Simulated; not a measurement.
**ZrGeS: how the axes shrink under pressure**

ZrGeS, P4/nmm, a = 3.600 Å, c = 7.996 Å. The structure is a COD entry; whether it is the stable form wasn't checked. The program: PBEsol, PAW, 420 eV, Γ-centred 10×10×6 mesh on 6 atoms, Gaussian smearing 0.10 eV; no spin polarisation. Cell and atoms are relaxed at each pressure, and no other structure is tried, so the rows at high pressure may lie past a change of phase. y = 100 ln(c/c0) with c0 = 7.9958 Å, so nearly a change in per cent. The pressures are the targets, met within 0.01 GPa.

```tsv
P (GPa)	y	100 ln(a/a0)
-3.0	?	?
0.0	0.00	0.00
3.0	-0.73	-0.72
8.0	-1.83	-1.77
15.0	-3.14	-3.06
30.0	-5.43	-5.29
60.0	-8.86	-8.52
```

Task: Fit y = c1 P + c2 P² to the other rows, give the linear compressibility along c, and predict the missing y.

Result: Least squares on the rows shown. y = −0.2233 P + 0.001267 P². The linear compressibility along c is −c1/100 = 2.23 per TPa, against 2.19 along a from the same fit to the last column (its missing entry is 0.79): the crystal is about as stiff along both at low pressure. The runs next to zero pressure give 2.62 and 2.51, so a parabola over the whole range misstates the start. With a term in P³ added, the coefficient of P becomes -0.2486, 11 % more, which shows how far this figure hangs on the form. At P = -3.0 the fit asked for gives 0.68. The run gave 0.84, so the fit is 0.16 too low, within twice the rms miss on the fitted rows (0.09).

Timing: 7 of the runs behind this (inputs of 6 atoms) took 74 s to 2.4 min of wall time each (median 2 min), on 1 to 2 threads of Arm Neoverse V2 or Intel Xeon Platinum 8259CL (Skylake/Cascade Lake). Of these: PBEsol cell relaxation, 74 s on 2 threads. Launch command of the longest: `dft run input.yaml --threads 1 --pin off --max-ram 2560MiB --backend cpu --events-out ev --progress --plain --runs-dir out`. The hosts were shared, and the program was a development build.
